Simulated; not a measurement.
Input for the program (plane-wave DFT, PAW):

```yaml
crystal:
  lattice:
    - [-2.8338, 2.8338, 5.6573]
    - [2.8338, -2.8338, 5.6573]
    - [2.8338, 2.8338, -5.6573]
  atoms:
    - { symbol: Co, position: [0.0, 0.0, 0.0], spin: 3.0 }
    - { symbol: Cu, position: [0.75, 0.25, 0.5], spin: 1.0 }
    - { symbol: Cu, position: [0.25, 0.75, 0.5], spin: 1.0 }
    - { symbol: Sn, position: [0.5, 0.5, 0.0] }
    - { symbol: Se, position: [0.3702, 0.3702, 0.4788] }
    - { symbol: Se, position: [0.6298, 0.1086, 0.0] }
    - { symbol: Se, position: [0.8914, 0.8914, 0.5212] }
    - { symbol: Se, position: [0.1086, 0.6298, 0.0] }
basis:
  ecutwfc: 420
kpoints:
  mp_grid: { grid: [4, 4, 4] }
hamiltonian:
  xc: pbe
scf:
  occupations: { method: gaussian, width: 0.1 }
  lower_state_search: "off"
output:
  forces: true
  stress: true
  eigenvalues: true
  populations: true
magnetization:
  spin_polarized: true
```

Launched with
```bash
dft run input.yaml --threads 2 --pin off --max-ram 5120MiB --backend cpu --events-out ev --progress --plain --runs-dir out
```

The calculation used DFT PBE, scalar-relativistic, plane waves, PAW.

Part of what the program printed, abridged:

```
Pseudopotentials: kind: paw
Pseudopotential: Co, paw, valence charge 17, recommended cutoff 420 eV (normal)
Pseudopotential: Cu, paw, valence charge 19, recommended cutoff 420 eV (normal)
Pseudopotential: Sn, paw, valence charge 14, recommended cutoff 420 eV (normal)
Pseudopotential: Se, paw, valence charge 16, recommended cutoff 420 eV (normal)
Functional definition: PBE
Crystal: 8 atoms, lattice volume = 181.722 Å³
Basis set: ecut = 420 eV, 3571 PW (Γ), exchange–correlation on 96×96×96 points (8 copies of the dense FFT grid, shifted against one another)
Bands: 83, of which v1, the nominal top of the filled ones, is band 67 counted from 1 (66 counted from 0)
Symmetry: 8 space group operations
Space group: I-42m (ITA 121), of the structure as read, at distance tolerance 5.7e-5 Å
Magnetic group: BNS 121.327 (UNI 987), of the structure as read, at distance tolerance 5.7e-5 Å
k-points: 13 of 64 (time reversal used)
Initial density: superposition of atomic densities (chi_scale 0.1, normalization cell)
Starting moments: Σ|m| = 5 μB on 3 of 8 sites
Initial wavefunctions: pseudopotential atomic-orbital guess
Functional: x = pbe(κ = 0.804, μ = 0.21951497), c = pbe(β = 0.06672455)
SCF iter   1: F=—  HF=-46285.103444 eV  |F-HF|=—  |Δ(HF+E_count)|=         —  Δρ=2.09e-1 (↑8.42e-2 ↓2.09e-1) dr2=1.28e2  dr2_m=1.29e1  M=2.907 μB ∫|m|=3.139 μB  β_m=0.30  ethr=3.10e-3  ⟨swp⟩=6.2  Hψ=7992  notcnv=0  defer=10
spin=Collinear: Kerker preconditioning applied to the charge; magnetization (m = ρ↑ − ρ↓) channel mixes plain (no charge-response kernel on spin).
SCF iter   2: F=—  HF=-46287.269900 eV  |F-HF|=—  |Δ(HF+E_count)|=    2.17e0  Δρ=1.94e-1 (↑7.39e-2 ↓1.94e-1) dr2=9.20e1  dr2_m=8.14e0  M=4.190 μB ∫|m|=4.233 μB  β_m=0.30  ethr=3.10e-3  ⟨swp⟩=3.7  Hψ=5275  notcnv=0  defer=239
SCF iter   3: F=—  HF=-46279.102137 eV  |F-HF|=—  |Δ(HF+E_count)|=    8.17e0  Δρ=5.71e-2 (↑1.81e-2 ↓5.71e-2) dr2=3.20e0  dr2_m=1.97e0  M=2.908 μB ∫|m|=2.944 μB  β_m=0.30  ethr=3.10e-3  ⟨swp⟩=3.2  Hψ=4636  notcnv=0  defer=232
SCF iter   4: F=—  HF=-46278.690086 eV  |F-HF|=—  |Δ(HF+E_count)|=   4.12e-1  Δρ=3.01e-2 (↑2.17e-2 ↓3.01e-2) dr2=1.04e0  dr2_m=9.12e-1  M=2.891 μB ∫|m|=2.938 μB  β_m=0.30  ethr=2.41e-3  ⟨swp⟩=2.1  Hψ=3088  notcnv=0  defer=254
SCF iter   5: F=—  HF=-46278.773700 eV  |F-HF|=—  |Δ(HF+E_count)|=   8.36e-2  Δρ=2.70e-2 (↑2.70e-2 ↓1.53e-2) dr2=1.16e0  dr2_m=4.80e-1  M=2.785 μB ∫|m|=2.839 μB  β_m=0.30  ethr=7.81e-4  ⟨swp⟩=3.0  Hψ=4524  notcnv=0  defer=252
SCF iter   6: F=—  HF=-46278.707265 eV  |F-HF|=—  |Δ(HF+E_count)|=   6.64e-2  Δρ=2.44e-2 (↑8.99e-3 ↓2.44e-2) dr2=6.59e-1  dr2_m=4.14e-1  M=2.952 μB ∫|m|=2.992 μB  β_m=0.30  ethr=7.81e-4  ⟨swp⟩=2.0  Hψ=3046  notcnv=0  defer=252
Mixer restart at iter 6: flushing history
spin-set hold released at iteration 6 (site moments contracting): the magnetisation degrees of freedom join the quasi-Newton model from the next iteration; the mixer history was flushed
SCF iter   7: F=—  HF=-46278.726246 eV  |F-HF|=—  |Δ(HF+E_count)|=   1.90e-2  Δρ=1.22e-2 (↑1.11e-2 ↓1.22e-2) dr2=1.74e-1  dr2_m=1.74e-1  M=2.837 μB ∫|m|=2.875 μB  β_m=0.35  ethr=4.95e-4  ⟨swp⟩=2.0  Hψ=2986  notcnv=0  defer=254
SCF iter   8: F=—  HF=-46278.754039 eV  |F-HF|=—  |Δ(HF+E_count)|=   2.78e-2  Δρ=1.68e-2 (↑5.73e-3 ↓1.68e-2) dr2=5.00e-1  dr2_m=1.50e-1  M=2.945 μB ∫|m|=2.982 μB  β_m=0.20  ethr=1.31e-4  ⟨swp⟩=2.0  Hψ=3755  notcnv=0  defer=254
SCF iter   9: F=—  HF=-46278.744048 eV  |F-HF|=—  |Δ(HF+E_count)|=   9.99e-3  Δρ=5.19e-3 (↑3.63e-3 ↓5.19e-3) dr2=2.72e-2  dr2_m=3.03e-2  M=2.881 μB ∫|m|=2.916 μB  β_m=0.31  ethr=1.31e-4  ⟨swp⟩=2.0  Hψ=2835  notcnv=0  defer=257
SCF iter  10: F=—  HF=-46278.751708 eV  |F-HF|=—  |Δ(HF+E_count)|=   7.66e-3  Δρ=1.65e-3 (↑1.16e-3 ↓1.65e-3) dr2=9.42e-3  dr2_m=4.94e-4  M=2.862 μB ∫|m|=2.897 μB  β_m=0.66  ethr=2.05e-5  ⟨swp⟩=2.0  Hψ=2605  notcnv=0  defer=257
SCF iter  11: F=—  HF=-46278.755244 eV  |F-HF|=—  |Δ(HF+E_count)|=   3.54e-3  Δρ=1.50e-3 (↑3.93e-4 ↓1.50e-3) dr2=5.99e-3  dr2_m=6.13e-4  M=2.854 μB ∫|m|=2.888 μB  β_m=0.69  ethr=7.08e-6  ⟨swp⟩=2.0  Hψ=2536  notcnv=0  defer=257
SCF iter  12: F=—  HF=-46278.755361 eV  |F-HF|=—  |Δ(HF+E_count)|=   1.18e-4  Δρ=3.70e-4 (↑2.68e-4 ↓3.70e-4) dr2=5.76e-4  dr2_m=3.99e-5  M=2.864 μB ∫|m|=2.898 μB  β_m=0.85  ethr=4.50e-6  ⟨swp⟩=2.0  Hψ=1995  notcnv=0  defer=257
SCF iter  13: F=—  HF=-46278.755688 eV  |F-HF|=—  |Δ(HF+E_count)|=   3.27e-4  Δρ=7.20e-4 (↑3.27e-4 ↓7.20e-4) dr2=1.59e-3  dr2_m=1.10e-4  M=2.868 μB ∫|m|=2.902 μB  β_m=0.85  ethr=4.33e-7  ⟨swp⟩=2.0  Hψ=2504  notcnv=0  defer=257
SCF iter  14: F=—  HF=-46278.755644 eV  |F-HF|=—  |Δ(HF+E_count)|=   4.42e-5  Δρ=4.88e-5 (↑2.88e-5 ↓4.88e-5) dr2=1.15e-5  dr2_m=8.11e-7  M=2.864 μB ∫|m|=2.897 μB  β_m=0.73  ethr=4.33e-7  ⟨swp⟩=2.0  Hψ=2532  notcnv=0  defer=257
SCF iter  15: F=—  HF=-46278.755637 eV  |F-HF|=—  |Δ(HF+E_count)|=   7.17e-6  Δρ=8.45e-5 (↑2.48e-5 ↓8.45e-5) dr2=2.07e-5  dr2_m=1.76e-6  M=2.863 μB ∫|m|=2.897 μB  β_m=0.73  ethr=8.63e-9  ⟨swp⟩=2.0  Hψ=3495  notcnv=0  defer=257
SCF iter  16: F=—  HF=-46278.755637 eV  |F-HF|=—  |Δ(HF+E_count)|=   2.85e-7  Δρ=2.37e-5 (↑1.02e-5 ↓2.37e-5) dr2=2.76e-6  dr2_m=1.02e-7  M=2.863 μB ∫|m|=2.897 μB  β_m=0.87  ethr=8.63e-9  ⟨swp⟩=1.4  Hψ=1911  notcnv=0  defer=257
SCF iter  17: F=—  HF=-46278.755637 eV  |F-HF|=—  |Δ(HF+E_count)|=   2.75e-7  Δρ=6.46e-6 (↑2.87e-6 ↓6.46e-6) dr2=1.64e-7  dr2_m=1.46e-8  M=2.864 μB ∫|m|=2.898 μB  β_m=0.93  ethr=2.07e-9  ⟨swp⟩=2.0  Hψ=2542  notcnv=0  defer=257
SCF iter  18: F=-46278.755637 eV  HF=-46278.755637 eV  |F-HF|=3.82e-8  |Δ(HF+E_count)|=   4.16e-8  Δρ=2.33e-6 (↑2.33e-6 ↓2.05e-6) dr2=4.45e-8  dr2_m=1.47e-10  M=2.864 μB ∫|m|=2.897 μB  ethr=7.52e-11  ⟨swp⟩=11.2  Hψ=9953  notcnv=0
SCF 1 converged in 18 iterations: F = -46278.755637 eV  dr2 = 4.45e-8
SCF converged after 18 iterations
Magnetization: 2.8637 μB (67.9318 up, 65.0682 down)
Absolute magnetization: 2.8812 μB (∫|ρ↑−ρ↓|, with the PAW one-centre terms)
Spin contamination: 0.0515 ħ² per cell (⟨S²⟩ above its minimum at these occupations)
Per-site moments (μB) at R_I (Å): [(2.07196920, 0.99959489), (0.08051642, 0.99697266), (0.08051642, 0.99697266), (0.00676675, 1.05596540), (0.06232045, 0.99697266), (0.06232045, 0.99697266), (0.06232045, 0.99697266), (0.06232045, 0.99697266)]
Free energy (F): -46278.755637 eV
Harris-Foulkes:  -46278.755637 eV  (|F-HF|=3.82e-8)
Internal energy: -46278.746626 eV  (E = F + TS)
E sigma→0 (E₀):  -46278.751131 eV
Entropy (-TS):   -0.009011 eV (-1.126 meV/atom)
Fermi energy:    9.095912 eV
--- Per-component energies (eV) ---
  E_band       = -3016.334682
  E_kinetic    = 1709.253241
  E_local      = -26101.034166  (includes V_loc(G=0)·N_el)
  E_nonlocal   = -1155.109149
  E_hartree    = 12177.709159
  E_xc         = -1131.698294
  E_vxc        = -917.540720  (∫ρ·V_xc dr)
  E_paw        = -16643.214655  (= ΣΔE_a)
  E_vpaw       = -907.340683  (= ΣTr[D̂ρ^β])
  E_aug_tail   = -0.001630  (compensation charges beyond the density's cutoff)
  E_ewald      = -15134.651132
  E_smearing   = -0.009011  (= −TS)
--- Forces (eV/Å), atoms counted from 1 ---
  atom   1  Co     0.00000000     0.00000000     0.00000000
  atom   2  Cu     0.00000000     0.00000000     0.00000000
  atom   3  Cu     0.00000000     0.00000000     0.00000000
  atom   4  Sn     0.00000000     0.00000000     0.00000000
  atom   5  Se    -0.43663838    -0.43663838     0.22238784
  atom   6  Se    -0.43663838     0.43663838    -0.22238784
  atom   7  Se     0.43663838     0.43663838     0.22238784
  atom   8  Se     0.43663838    -0.43663838    -0.22238784
--- Stress (GPa, compression-positive) ---
        1.723494       0.000000       0.000000
        0.000000       1.723494       0.000000
        0.000000       0.000000       1.521991
  P = ⅓ Tr σ = 1.6563 GPa (16.563 kbar)
--- Band table (eV; the first three rows and the last of 26) ---
  k-point 0 ↑: bands = ["-102.9448", "-102.9448", "-87.2721", "-60.3579", "-60.3579", "-60.3578", "-60.3578", "-60.2984", "-60.2984", "-50.6241", "-50.5351", "-50.5351", "-39.0098", "-39.0098", "-39.0095", "-39.0095", "-38.9792", "-38.9791", "-38.9789", "-38.9789", "-38.9688", "-38.9688", "-38.9688", "-38.9688", "-38.8807", "-38.8807", "-38.8806", "-38.8806", "-38.8806", "-38.8805", "-38.8803", "-38.8803", "-13.1651", "-13.1651", "-13.1553", "-13.1043", "-13.0897", "-5.3885", "-4.1279", "-4.1197", "-4.1197", "1.1405", "3.8218", "3.9696", "4.1515", "4.7810", "4.9013", "4.9013", "5.1072", "5.1072", "5.1862", "5.4182", "5.4182", "6.3791", "6.6338", "6.7723", "6.8608", "6.8845", "6.8845", "6.911 ...
  k-point 1 ↑: bands = ["-102.9448", "-102.9448", "-87.2721", "-60.3579", "-60.3578", "-60.3578", "-60.3578", "-60.2984", "-60.2984", "-50.6241", "-50.5351", "-50.5351", "-39.0097", "-39.0097", "-39.0096", "-39.0096", "-38.9792", "-38.9791", "-38.9790", "-38.9789", "-38.9688", "-38.9688", "-38.9688", "-38.9687", "-38.8807", "-38.8807", "-38.8806", "-38.8806", "-38.8805", "-38.8805", "-38.8804", "-38.8803", "-13.1653", "-13.1652", "-13.1556", "-13.1042", "-13.0893", "-5.1169", "-4.3281", "-4.2441", "-4.1441", "1.2177", "3.6305", "3.7232", "4.2002", "4.4208", "4.9490", "4.9908", "5.0832", "5.0962", "5.3760", "5.4577", "5.4641", "6.5270", "6.6408", "6.6623", "6.8580", "6.8651", "6.9010", "6.967 ...
  k-point 2 ↑: bands = ["-102.9448", "-102.9448", "-87.2721", "-60.3579", "-60.3579", "-60.3577", "-60.3577", "-60.2984", "-60.2984", "-50.6241", "-50.5351", "-50.5351", "-39.0097", "-39.0097", "-39.0096", "-39.0096", "-38.9792", "-38.9791", "-38.9789", "-38.9789", "-38.9688", "-38.9688", "-38.9688", "-38.9687", "-38.8807", "-38.8807", "-38.8806", "-38.8805", "-38.8805", "-38.8805", "-38.8805", "-38.8803", "-13.1655", "-13.1652", "-13.1560", "-13.1041", "-13.0890", "-4.7280", "-4.3921", "-4.3859", "-4.3607", "1.1206", "3.2479", "3.4598", "4.0186", "4.5845", "4.8376", "5.0607", "5.3242", "5.3701", "5.3838", "5.4854", "5.5620", "6.6015", "6.6169", "6.7055", "6.8715", "6.8850", "6.9078", "6.975 ...
  k-point 12 ↓: bands = ["-102.8514", "-102.8514", "-84.8260", "-60.2635", "-60.2635", "-60.2634", "-60.2634", "-60.2142", "-60.2142", "-48.2294", "-48.1406", "-48.1406", "-38.9990", "-38.9987", "-38.9986", "-38.9986", "-38.9655", "-38.9652", "-38.9651", "-38.9651", "-38.9576", "-38.9576", "-38.9576", "-38.9575", "-38.8650", "-38.8648", "-38.8647", "-38.8646", "-38.8646", "-38.8644", "-38.8644", "-38.8643", "-13.1609", "-13.1609", "-13.1534", "-13.0997", "-13.0886", "-4.8614", "-4.6094", "-4.0351", "-4.0351", "1.2282", "3.7323", "4.3628", "4.6947", "5.1113", "5.1113", "5.1680", "5.5596", "5.5596", "5.6041", "5.9153", "5.9153", "6.6249", "6.9168", "7.0246", "7.0375", "7.1290", "7.1290", "7.57 ...
--- Löwdin populations: 8 sites ---
  site symbol q [e]    m [muB]
     0     Co     16.2881     2.1163
     1     Cu     18.4137     0.0609
     2     Cu     18.4137     0.0609
     3     Sn     13.3553     0.0173
     4     Se     16.4794     0.1428
     5     Se     16.4794     0.1428
     6     Se     16.4794     0.1428
     7     Se     16.4794     0.1428
  spilling = 0.004597 (of n_electrons = 133.000000)
```

Self-consistency was reached.

It took 30 s on 2 threads of AMD EPYC 7B13 (Zen 3) (shared host), peak memory 0.76 GiB.

The k mesh is coarse. Moments started parallel, and an antiferromagnetic order may lie lower.